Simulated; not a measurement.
# NaCuO₂, relaxation

Launch command:

```bash
dft run input.yaml --threads 2 --pin off --max-ram 4096MiB --backend cpu --events-out ev --progress --plain --runs-dir out
```

The input file (plane waves):

```yaml
crystal:
  lattice:
    - [6.37028462, 0.0, 0.0]
    - [0.0, 2.75565562, 0.0]
    - [3.13120071, 0.0, -5.25952692]
  atoms:
    - { symbol: Na, position: [0.0, 0.5, 0.5] }
    - { symbol: Na, position: [0.5, 0.0, 0.5] }
    - { symbol: O, position: [0.3334, 0.0, 0.2227] }
    - { symbol: O, position: [0.8334, 0.5, 0.2227] }
    - { symbol: O, position: [0.1666, 0.5, 0.7773] }
    - { symbol: O, position: [0.6666, 0.0, 0.7773] }
    - { symbol: Cu, position: [0.0, 0.0, 0.0] }
    - { symbol: Cu, position: [0.5, 0.5, 0.0] }
kpoints:
  mp_grid: { grid: [4, 6, 4], shift: [0, 0, 0] }
magnetization:
  spin_polarized: true
scf:
  occupations: { method: fermi_dirac }
  lower_state_search: "off"
hamiltonian:
  pseudopotentials: { kind: paw }
  xc: pbe
  hubbard:
    projectors: all-electron-ortho-atomic
    sites:
      - { species: Cu, l: d, u_eff: 6.35 }
      - { species: O, l: p, u_eff: 1.07 }
basis:
  ecutwfc: 420
  fft_grid_basis: typed
relax:
  max_steps: 80
output:
  forces: true
  stress: true
  eigenvalues: true
  bader: true
  populations: true
  elf: true
  write_potential: true
  volumetric_format: npy
  dos:
    e_range: [-12, 8]
    de: 0.05
    projected: { site_lists: { Cu: [Cu], Na: [Na], O: [O] } }
checkpoint:
  read: saved_state
```

Origin of the cell: a database entry, scaled a little.

The smearing width isn't typed, so it takes its default of 0.1 eV.

The saved state is a converged single point of the same cell.

Steps:

```json
{"step": "1", "ΔF (meV/atom)": "0.0", "max force component (eV/Å)": "0.296", "SCF iterations": "8", "step was": "accepted"}
{"step": "2", "ΔF (meV/atom)": "-1.2", "max force component (eV/Å)": "0.156", "SCF iterations": "5", "step was": "accepted"}
{"step": "3", "ΔF (meV/atom)": "-1.9", "max force component (eV/Å)": "0.022", "SCF iterations": "6", "step was": "accepted"}
{"step": "4", "ΔF (meV/atom)": "-1.9", "max force component (eV/Å)": "0.001", "SCF iterations": "6", "step was": "accepted"}
```

Before:

Space group C2/m (No. 12); the run's cell has a = 6.370 Å, b = 2.756 Å, c = 6.121 Å, α = 90.00°, β = 59.23°, γ = 90.00°. Shortest distances: Cu–O 1.84 Å, Na–O 2.37 Å, O–O 2.45 Å, Na–Na 2.76 Å, Cu–Cu 2.76 Å, Cu–Na 3.09 Å.

After:

Space group C2/m (No. 12); the run's cell has a = 6.370 Å, b = 2.756 Å, c = 6.121 Å, α = 90.00°, β = 59.23°, γ = 90.00°. Shortest distances: Cu–O 1.85 Å, Na–O 2.37 Å, O–O 2.48 Å, Na–Na 2.76 Å, Cu–Cu 2.76 Å, Cu–Na 3.09 Å.

```
CELL_PARAMETERS angstrom
6.37028 0.00000 0.00000
0.00000 2.75566 0.00000
3.13120 0.00000 -5.25953
ATOMIC_POSITIONS crystal
Na 0.00000 0.50000 0.50000
Na 0.50000 0.00000 0.50000
O 0.33768 0.00000 0.22755
O 0.83768 0.50000 0.22755
O 0.16232 0.50000 0.77245
O 0.66232 0.00000 0.77245
Cu 0.00000 0.00000 0.00000
Cu 0.50000 0.50000 0.00000
```

| Item | Value |
| --- | --- |
| Free energy lowered by | 1.9 meV/atom |
| Final pressure | 2.56 GPa |
| Relaxation steps listed | 4 |
| Gap on the mesh | 1.05 eV |

Caveats: spin is on but no moment was typed; the SCF threshold is looser than advised for a stress; the relaxation held the start's symmetry, so the end may be a saddle point.

The run took 76 s on 2 threads of Intel(R) Xeon(R) Platinum 8259CL CPU @ 2.50GHz (Skylake/Cascade Lake), on a shared host, peak memory 0.72 GiB, from a saved density.
